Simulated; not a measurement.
# Uniaxial strain in Ti5Ge3

Cell: an entry of the Crystallography Open Database (COD), its atoms then relaxed with PBE in this cell.

```xyz
16
Lattice="7.5370 0.0000 0.0000 -3.7685 6.5272 0.0000 0.0000 0.0000 5.2230" Properties=species:S:1:pos:R:3 pbc="T T T"
Ti    0.0000    4.3515    0.0000
Ti    3.7685    2.1757    2.6115
Ti    3.7685    2.1757    0.0000
Ti    0.0000    4.3515    2.6115
Ti    1.8831    0.0000    1.3057
Ti    0.9416    1.6308    3.9173
Ti   -0.9416    1.6308    1.3057
Ti    5.6539    0.0000    3.9173
Ti    2.8269    4.8964    1.3057
Ti   -2.8269    4.8964    3.9173
Ge    4.5987    0.0000    1.3057
Ge    2.2994    3.9826    3.9173
Ge   -2.2994    3.9826    1.3057
Ge    2.9383    0.0000    3.9173
Ge    1.4691    2.5446    1.3057
Ge   -1.4691    2.5446    3.9173
```

Atoms are numbered from 1 in the order listed; like atoms form one site, named after its first atom.

The numbers come from a DFT calculation (PBE, plane waves and PAW, scalar-relativistic, 420 eV cutoff, Γ-centred 6×6×7 k-points, Fermi–Dirac smearing 0.05 eV).

The cell is stretched along z (the third Cartesian axis of the run's cell), x and y held, and the ions relax again each time. Tension counts as positive.

```
strain along z (%)  stress along z (GPa)  stress along x (GPa)
                -3                  -8.9                  -4.1
                -2                     ?                     ?
                -1                  -3.0                  -2.8
                 0                  -0.4                  -2.3
                +1                   2.1                  -1.7
                +2                   4.4                  -1.2
                +3                   6.5                  -0.7
```

(1) Estimate the row at -2 % from the others.

## Answers

(1) stress along z (GPa): -5.9; stress along x (GPa): -3.4. Worked: parabolas through the other 6 rows give -5.9 and -3.4 GPa at -2 %. Their slopes at zero strain are 257 GPa (the stiffness along z) and 56 GPa (the coupling of z to x). They hold at this cell, where the calculated pressure is 1.6 GPa, and with no gap in the run.

All values belong to this cell and structure model.

Cost: 7 timed runs behind this (inputs of 16 atoms) needed 32 to 67 s of wall time each (median 46 s), on 4 threads of Intel Xeon Platinum 8375C (Ice Lake). Launch command: `dft run input.yaml --threads 4 --pin off --max-ram 8192MiB --backend cpu --events-out ev --progress --plain --runs-dir out`. The hosts were shared, so the times are rough. The program was a development build.
